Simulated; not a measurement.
## NbRu: what relativity and spin–orbit coupling change

```
CELL_PARAMETERS angstrom
3.00000 0.00000 0.00000
0.00000 3.00000 0.00000
0.00000 0.00000 3.38000
ATOMIC_POSITIONS crystal
Nb 0.00000 0.00000 0.00000
Ru 0.50000 0.50000 0.50000
```

Atom numbers follow the list: Nb1, Ru2.

The cell comes from COD entry 1538200, which wasn't checked; take it as a given geometry.

Spin polarisation is left out, and whether a magnetic state lies lower isn't shown here.

One fixed cell is solved with PBE by full-potential LAPW under different relativistic treatments. Pressure is positive in compression.

Settings: a Γ-centred 11×11×10 k mesh, Fermi–Dirac smearing of 0.05 eV, basis error target 0.5 meV/atom, no spin polarisation.

| setting | P (GPa) |
| --- | --- |
| scalar-relativistic | 12.93 |
| non-relativistic | ? |
| with spin–orbit coupling | 13.02 |
| scalar-relativistic, point nuclei | 12.92 |
| scalar-relativistic, inner shells corrected to Dirac | 12.94 |

Question: Give the missing entry: row "non-relativistic", column "P (GPa)".

Answer: 16.69.

Time and hardware: 5 timed runs behind this (inputs of 2 atoms) needed 33 s to 9.4 min of wall time each (median 48 s), on one thread (processor not recorded). The program was a development build.
